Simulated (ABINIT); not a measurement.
ScTe:

```
CELL_PARAMETERS angstrom
4.12200 0.00000 0.00000
-2.06100 3.56976 0.00000
0.00000 0.00000 6.73500
ATOMIC_POSITIONS crystal
Te 0.66667 0.33333 0.75000
Te 0.33333 0.66667 0.25000
Sc 0.00000 0.00000 0.50000
Sc 0.00000 0.00000 0.00000
```

| Quantity | Value |
| --- | --- |
| Program | ABINIT 10.8.3 (patched build) |
| Task | single point |
| Functional | PBE |
| Potentials or basis | JTH PAW PBE v2.0 |
| Cutoff | 408 eV |
| k mesh | 8 × 8 × 4 |
| Occupations | fermi-dirac, width 0.05 eV |
| Spin | no spin polarisation |

On this cell: pressure 2.9 GPa; largest force under 0.003 eV/Å; band gap on the k mesh none (metal or under the smearing width).

The same run follows on a disturbed copy (atoms moved at random, drawn with an rms of 0.05 Å):

```
Te Sc
1.0
     4.12200    0.00000    0.00000
    -2.06100    3.56976    0.00000
     0.00000    0.00000    6.73500
Te Sc
2 2
Direct
  0.66142 0.33105 0.75545
  0.33520 0.66607 0.25036
  0.00257 0.99213 0.49340
  0.01068 0.01572 0.00298
```

Q: What changes?

A: The energy (extrapolated to zero smearing) moves by +9.6 meV/atom; pressure 3.1 GPa; largest force 0.535 eV/Å; band gap on the k mesh none (metal or under the smearing width).

Forces on the atoms (eV/Å):
```
Te   0.220  0.149 -0.331
Te   0.052  0.099 -0.002
Sc  -0.172  0.169  0.477
Sc  -0.101 -0.418 -0.145
```

Stress tensor (GPa, compression positive):
```
 2.63  0.19 -0.13
 0.19  2.45  0.11
-0.13  0.11  4.21
```

Cost: of two timed runs behind this (PBE single point; inputs of 4 atoms), the shorter took 1.9 min of wall time and the longer 7.8 min, on one thread of Intel Xeon at 2.5 GHz (Skylake/Cascade Lake). Launch command: `abinit run.abi > log 2>&1`. The hosts were shared with other jobs, which can slow a run.
